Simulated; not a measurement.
# BaO: what the functional changes

Aim: hold the geometry of BaO and change the functional (LDA, PBEsol, r²SCAN), with LAPW and PAW, to see how pressure and electronic structure move.

Program: an electronic-structure code. Level of theory: DFT, scalar-relativistic, functionals as named in each step. These are calculated values, not measurements.

### 1 Starting point

The structure is cubic, space group Fm-3m (No. 225). Conventional cell: a = 5.500 Å, b = 5.500 Å, c = 5.500 Å, α = 90.00°, β = 90.00°, γ = 90.00°. Ba (site symmetry m-3m) is surrounded by 6 O at 2.75 Å. O (site symmetry m-3m) has 6 Ba at 2.75 Å in its first shell of neighbours.

Coordinates:

```cif
data_structure
_symmetry_space_group_name_H-M 'P 1'
_symmetry_Int_Tables_number 1
_cell_length_a 3.8891
_cell_length_b 3.8891
_cell_length_c 3.8891
_cell_angle_alpha 60.000
_cell_angle_beta 60.000
_cell_angle_gamma 60.000
_cell_volume 41.59
loop_
_atom_site_label
_atom_site_type_symbol
_atom_site_fract_x
_atom_site_fract_y
_atom_site_fract_z
_atom_site_occupancy
Ba1 Ba 0.00000 0.00000 0.00000 1
O1 O 0.50000 0.50000 0.50000 1
```

Atoms are numbered in the order of the input: Ba1, O2.

### 2 LDA, LAPW

input.yaml reads:

```yaml
crystal:
  lattice:
    - [0.0, 2.75, 2.75]
    - [2.75, 0.0, 2.75]
    - [2.75, 2.75, 0.0]
  atoms:
    - { symbol: Ba, position: [0.0, 0.0, 0.0] }
    - { symbol: O, position: [0.5, 0.5, 0.5] }
kpoints:
  mp_grid: { grid: [8, 8, 8] }
  band_path:
    path:
      - [0.0, 0.0, 0.0]
      - [0.5, 0.0, 0.5]
      - [0.625, 0.25, 0.625]
      - [0.375, 0.375, 0.75]
      - [0.0, 0.0, 0.0]
      - [0.5, 0.5, 0.5]
      - [0.5, 0.25, 0.75]
      - [0.5, 0.0, 0.5]
    npoints: 5
scf:
  occupations: { method: fermi_dirac, width: 0.02 }
hamiltonian:
  xc: lda
  pseudopotentials: { kind: all_electron, lapw: { basis_error: 0.0005 } }
output:
  forces: true
  stress: true
  eigenvalues: true
```

Started as:

```sh
dft run input.yaml --threads 1 --pin off --max-ram 2048MiB --backend cpu --events-out ev --progress --plain --runs-dir out
```

### 3 LDA, PAW

Edit input.yaml of step 2 so:

```diff
@@ -25,3 +25,3 @@
   xc: lda
-  pseudopotentials: { kind: all_electron, lapw: { basis_error: 0.0005 } }
+  pseudopotentials: { kind: paw }
 output:
@@ -30 +30,2 @@
   eigenvalues: true
+  efg: { contact_densities: true }
```

### 4 PBEsol, LAPW

Edit input.yaml of step 3 so:

```diff
@@ -24,4 +24,4 @@
 hamiltonian:
-  xc: lda
-  pseudopotentials: { kind: paw }
+  xc: pbesol
+  pseudopotentials: { kind: all_electron, lapw: { basis_error: 0.0005 } }
 output:
@@ -30,2 +30 @@
   eigenvalues: true
-  efg: { contact_densities: true }
```

### 5 PBEsol, PAW

Edit input.yaml of step 4 so:

```diff
@@ -25,3 +25,3 @@
   xc: pbesol
-  pseudopotentials: { kind: all_electron, lapw: { basis_error: 0.0005 } }
+  pseudopotentials: { kind: paw }
 output:
@@ -30 +30,2 @@
   eigenvalues: true
+  efg: { contact_densities: true }
```

### 6 r²SCAN, LAPW

Edit input.yaml of step 5 so:

```diff
@@ -24,4 +24,4 @@
 hamiltonian:
-  xc: pbesol
-  pseudopotentials: { kind: paw }
+  xc: r2scan
+  pseudopotentials: { kind: all_electron, lapw: { basis_error: 0.0005 } }
 output:
@@ -30,2 +30 @@
   eigenvalues: true
-  efg: { contact_densities: true }
```

### 7 r²SCAN, PAW

Edit input.yaml of step 6 so:

```diff
@@ -25,3 +25,3 @@
   xc: r2scan
-  pseudopotentials: { kind: all_electron, lapw: { basis_error: 0.0005 } }
+  pseudopotentials: { kind: paw }
 output:
@@ -30 +30,2 @@
   eigenvalues: true
+  efg: { contact_densities: true }
```

(Steps that only read results are left out.)

What does the calculation give? Wanted: pressure, LDA; pressure, PBEsol; pressure, r²SCAN; gap, LDA; gap, PBEsol; gap, r²SCAN.

As calculated:

| quantity | value |
| --- | --- |
| pressure, LDA (LAPW) | -2.85 GPa |
| pressure, PBEsol (LAPW) | -0.42 GPa |
| pressure, r²SCAN (LAPW) | 1.92 GPa |
| gap, LDA | 1.83 eV |
| gap, PBEsol | 1.86 eV |
| gap, r²SCAN | 2.29 eV |

**Reading.** LAPW pressures run LDA (-2.9 GPa) < PBEsol (-0.4 GPa) < r²SCAN (1.9 GPa); a lower pressure means a smaller equilibrium volume. Gaps: LDA 1.83, PBEsol 1.86, r²SCAN 2.29 eV. These are Kohn-Sham gaps without spin-orbit coupling, though the cell holds Ba, where it can shift gaps by tenths of an eV. Over the pairs set side by side here (LDA, PBEsol, r²SCAN), PAW stays within 0.02 GPa of LAPW. Spin-orbit coupling is left out, though the cell holds Ba; in elements this heavy it can shift bands and gaps by tenths of an eV.

Run times: 6 timed runs behind this (inputs of 2 atoms) took 3.8 to 14 s of wall time each (median 8.3 s), on one thread of Arm Neoverse V1. The hosts were shared, and the program was a development build.
